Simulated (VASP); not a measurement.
CeBPt3:

```
Pt Ce B
1.0
     4.00433    0.00000    0.00000
     0.00000    4.00433    0.00000
     0.00000    0.00000    5.07547
Pt Ce B
3 1 1
Direct
  0.50000 0.00000 0.52090
  0.00000 0.50000 0.52090
  0.50000 0.50000 0.12010
  0.00000 0.00000 0.00000
  0.50000 0.50000 0.68000
```

Program: VASP 6.6.1. Alike in all runs: potentials or basis VASP PAW PBE potentials, release 64 (Pt, Ce, B); spin collinear, ferromagnetic start; cell as given; cutoff (eV) 520.

Order these runs on this cell by their pressure, lowest first.
A. level PBE; k mesh 7 × 7 × 5; smearing gaussian 0.012 eV; further INCAR settings ALGO = Normal; EDIFF = 1e-07
B. level r2SCAN; k mesh 5 × 5 × 4; smearing fermi-dirac 0.05 eV; further INCAR settings ALGO = Normal; EDIFF = 1e-06
C. level SCAN; k mesh 5 × 5 × 4; smearing fermi-dirac 0.05 eV; further INCAR settings ALGO = Normal; EDIFF = 1e-06

C (-4.0 GPa), B (1.0 GPa), A (3.4 GPa).

Caveats: the magnetic or orbital state may not be the lowest; the PAW data sets were made with another functional, which shifts forces and pressure a little (some runs).

Wall times with 5 atoms in the input: PBE single point, 2.8 min; r2SCAN band structure, 22 min; SCAN band structure, 23 min. They ran on one MPI rank of Intel Xeon Platinum 8488C (Sapphire Rapids). Launch command: `mpirun -np 1 vasp_std > vasp.out`. This isn't a like-for-like benchmark. The hosts were shared with other jobs, which can slow a run.
